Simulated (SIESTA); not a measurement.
CdO2 under changes of volume

One of the cells (14.915 Å³/atom); the others are scaled copies at fixed shape and fractional positions:

```
Cd O
1.0
     2.73265   -5.99174    0.00000
     2.73265    5.99174    0.00000
    -2.45933    0.00000    2.73289
Cd O
2 4
Cartesian
  0.2589 4.2337 2.5662
  0.2589 -4.2337 2.5662
  1.4787 2.8587 1.1574
  1.4787 -2.8587 1.1574
  1.6243 0.0000 2.2539
  -1.2954 0.0000 1.7225
```

The cell comes from a database or a generator and needn't be the stable form of this composition.

- Program: SIESTA 5.4.2
- Functional: PBEsol
- Potentials or basis: PseudoDojo 0.4 standard (PBEsol files)
- Basis: DZP (energy shift 0.003 Ry; two zetas on semicore shells)
- Grid cutoff: 800 Ry
- Energy shift: 0.003 Ry
- k mesh: 7 × 7 × 10
- Occupations: fermi-dirac, width 0.05 eV
- Spin: no spin polarisation

```csv
volume (Å³/atom),energy over the lowest point (meV/atom),pressure (GPa),largest force (eV/Å)
13.746,0.00,-2.0,1.786
14.038,5.78,-4.1,1.793
14.331,15.09,-5.9,1.810
14.915,?,?,?
15.208,60.38,-10.2,1.888
15.500,80.15,-11.3,1.914
```

What does the run at 14.915 Å³/atom give?

Energy over the lowest point 42.78 meV/atom; pressure -8.9 GPa; largest force 1.859 eV/Å.

Worked out: A Birch-Murnaghan fit of order 3 (a polynomial in V^(-2/3)) to the other rows has its minimum at 13.48 Å³/atom, just outside them, with B0 = V·E''(V) = 113 GPa and B' = 4.7 at fixed shape and positions, which overstates the stiffness. It gives 42.70 meV/atom at 14.915 Å³/atom, against the run's 42.78, and -dE/dV = -9.0 GPa, against -8.9.

Energies are extrapolated to zero smearing.

Caveats: the basis of atomic orbitals isn't converged, which shifts pressures, moduli and gaps; forces of over 1 eV/Å show positions far from the minimum, so gaps and moduli don't describe the material at rest.

Cost: 6 timed runs behind this (PBEsol single point; inputs of 6 atoms) took 1.7 to 2 min of wall time each (median 1.8 min), on one thread of Arm Neoverse V2. Launch command of the longest: `siesta CdO2.fdf > CdO2.out 2>&1`. The hosts were shared with other jobs, which can slow a run.
